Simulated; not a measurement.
A plane-wave DFT run (scalar-relativistic PAW potentials unless the input names others): input and command.

```yaml
crystal:
  lattice:
    - [8.7730137509, 0.0, 0.0]
    - [4.3865068755, 0.0, -8.7730137509]
    - [4.3865068755, 8.7730137509, 0.0]
  atoms:
    - { symbol: Xx, position: [0.3524931085, 0.7950137831, 0.5], spin: 1.0 }
    - { symbol: Cs, position: [0.7273536765, 1.045292647, 0.5] }
    - { symbol: Cs, position: [0.2510625245, 0.5167270717, -0.0188521208] }
    - { symbol: Cs, position: [0.4885691224, 1.0115286677, 0.0113330875] }
    - { symbol: Cs, position: [0.0038436309, 0.4923127381, 0.5] }
    - { symbol: Cs, position: [0.7322104037, 0.5167270717, 0.0188521208] }
    - { symbol: Cs, position: [-9.77901e-05, 1.0115286677, -0.0113330875] }
    - { symbol: Br, position: [0.2340135489, 0.765088686, 0.2442427379] }
    - { symbol: Br, position: [0.497990837, 0.2626286522, 0.2357565415] }
    - { symbol: Br, position: [0.7566550272, 0.765088686, 0.2442427379] }
    - { symbol: Br, position: [0.2337473785, 0.2626286522, 0.7642434585] }
    - { symbol: Br, position: [0.5008977651, 0.765088686, 0.7557572621] }
    - { symbol: Br, position: [0.0036239693, 0.2626286522, 0.2357565415] }
    - { symbol: Br, position: [0.7393805108, 0.2626286522, 0.7642434585] }
    - { symbol: Br, position: [-0.0217437132, 0.765088686, 0.7557572621] }
basis:
  ecutwfc: 420
  xc_grid: 2
kpoints:
  mp_grid: { grid: [2, 2, 2], shift: [0.0, 0.0, 0.0] }
hamiltonian:
  xc: pbe
scf:
  occupations: { method: gaussian, width: 0.02 }
  max_iter: 100
output:
  forces: true
  eigenvalues: true
magnetization:
  spin_polarized: true
```

```bash
dft run input.yaml --threads 4 --pin off --max-ram 8192MiB --backend cpu --events-out ev --progress --plain --runs-dir out
```

Question: What will the program do with this input?

Answer: The program refuses it, because of an unknown element (crystal.atoms[0].symbol: "K" → "Xx"). With the sound run's settings it is accepted.

Abridged log:
```
Error: YAML parse error: error: line 7 column 17: `Xx` is not an element symbol (H … Og, case-exact)
 --> <input>:7:17
  |
5 |     - [4.3865068755, 8.7730137509, 0.0]
6 |   atoms:
7 |     - { symbol: Xx, position: [0.3524931085, 0.7950137831, 0.5], spin: 1.0 }
  |                 ^ `Xx` is not an element symbol (H … Og, case-exact)
8 |     - { symbol: Cs, position: [0.7273536765, 1.045292647, 0.5] }
9 |     - { symbol: Cs, position: [0.2510625245, 0.5167270717, -0.0188521208] }
  |
```